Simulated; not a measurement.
Runs of the program on TaF3. Symmetry: Pm-3m, No. 221, cubic system. The conventional cell has a = 3.901 Å, b = 3.901 Å, c = 3.901 Å, α = 90.00°, β = 90.00°, γ = 90.00°. Around Ta (site symmetry m-3m) lie 6 F at 1.95 Å. F (site symmetry 4/mmm) has 2 Ta at 1.95 Å as nearest neighbours.

| task | level | cell | k mesh | share of exact exchange | mesh quality | gap on the mesh (eV) | pressure (GPa) | relaxed volume (Å³/atom) |
| --- | --- | --- | --- | --- | --- | --- | --- | --- |
| single point | HSE06 form with a typed share of exact exchange | as given | 4 × 4 × 4 | 0.35 | coarse | none | (b) | - |
| single point | HSE06 form with a typed share of exact exchange | as given | 4 × 4 × 4 | 0 | coarse | none | 25.7 | - |
| single point | HSE06 | as given | 4 × 4 × 4 | 0.25 | coarse | none | 22.2 | - |
| relaxation of cell and atoms | PBEsol | relaxed | 7 × 7 × 7 | - | not flagged | none | 0.0 | (a) |
| relaxation of cell and atoms | PBEsol+D3(BJ) | relaxed | 7 × 7 × 7 | - | not flagged | none | 0.0 | 16.80 |

Alike in all rows: potentials or basis built-in PAW; no spin polarisation; cutoff (eV) 420; smearing fermi-dirac 0.05 eV.

Problem. Estimate the missing entries.

Solution. (a) 16.94; (b) 20.9.

Caveats: some runs use coarse meshes; the PAW data sets come from PBE, with cores solved anew for the run's functional, which leaves a small shift of forces and pressure (some runs); the thresholds are loose for stress (some runs); the plane-wave basis is chosen anew once the cell has moved, so the energies of steps on either side of that aren't comparable (some runs); the PAW data sets were made with another functional, which shifts forces and pressure a little (some runs); pairwise dispersion overbinds metals, which lowers pressure and volume (some runs).

A k mesh can miss the band edges, and the runs leave out spin-orbit coupling on Ta.

A gap of «none» marks a metal or a gap under the smearing width.

Run times: 5 timed runs behind this (inputs of 4 atoms) took 1.1 to 16 s of wall time each (median 10 s), on 2 threads of Arm Neoverse V1. Of these: PBEsol cell relaxation, 10 s; PBEsol+D3(BJ) cell relaxation, 10 s; HSE06 single point, 15 s. Launch command: `dft run input.yaml --threads 2 --pin off --max-ram 5632MiB --backend cpu --events-out ev --progress --plain --runs-dir out`. Each time covers all that its run computed. The hosts were shared with other jobs. The program was a development build.
